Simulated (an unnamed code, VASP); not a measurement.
**One calculation of Ba2HfO4, two programs**

```xyz
7
Lattice="-2.0803 2.0803 6.7779 2.0803 -2.0803 6.7779 2.0803 2.0803 -6.7779" Properties=species:S:1:pos:R:3 pbc="T T T"
Ba    0.0000    0.0000    4.7793
Ba    0.0000    0.0000    8.7765
Hf    0.0000    0.0000    0.0000
O     0.0000    2.0803    0.0000
O     2.0803    0.0000    0.0000
O     0.0000    0.0000    2.0959
O     0.0000    0.0000   11.4599
```

The cell comes from a database or a generator and needn't be the stable form of this composition.

Alike in both runs: task single point; functional PBEsol; k mesh 6 × 6 × 6; occupations gaussian, width 0.1 eV; no spin polarisation.

```csv
,VASP,unnamed code
version,VASP 6.6.1,unnamed code
potentials or method,"VASP PAW PBE potentials, release 64 (Ba_sv, Hf_pv, O)","scalar-relativistic, plane waves, PAW"
plane-wave cutoff (eV),520,420
valence electrons in the cell,54,70
```

The unnamed code gave:

- gap on the k mesh at the Fermi level (eV): 3.34
- least direct gap on the mesh (eV): 3.50
- pressure (GPa): -2.2
- largest component of the traceless stress (GPa): 0.39
- rms of the force components (eV/Å): 0.091

Q: What did VASP give for the same quantities?

A: gap on the k mesh at the Fermi level (eV): 3.33; least direct gap on the mesh (eV): 3.50; pressure (GPa): -1.9; largest component of the traceless stress (GPa): 0.10; rms of the force components (eV/Å): 0.037.

Atom by atom the forces differ by 0.064 eV/Å (rms over components). The two sets of potentials don't hold the same shells in valence.

Caveats: the PAW data sets were made with another functional, which shifts forces and pressure a little (VASP); spin-orbit coupling is left out, which moves the levels of the heavy elements. A k mesh can miss the band edges.

Time and hardware:

- unnamed code: 2.9 s of wall time on 2 threads of an Intel Xeon 6975P-C (Granite Rapids), started by `dft run input.yaml --threads 2 --pin off --max-ram 5120MiB --backend cpu --events-out ev --progress --plain --runs-dir out`.

Each run was timed once on a host shared with other jobs, which can slow it. A time includes anything else that the run computed. The unnamed code was a development build.
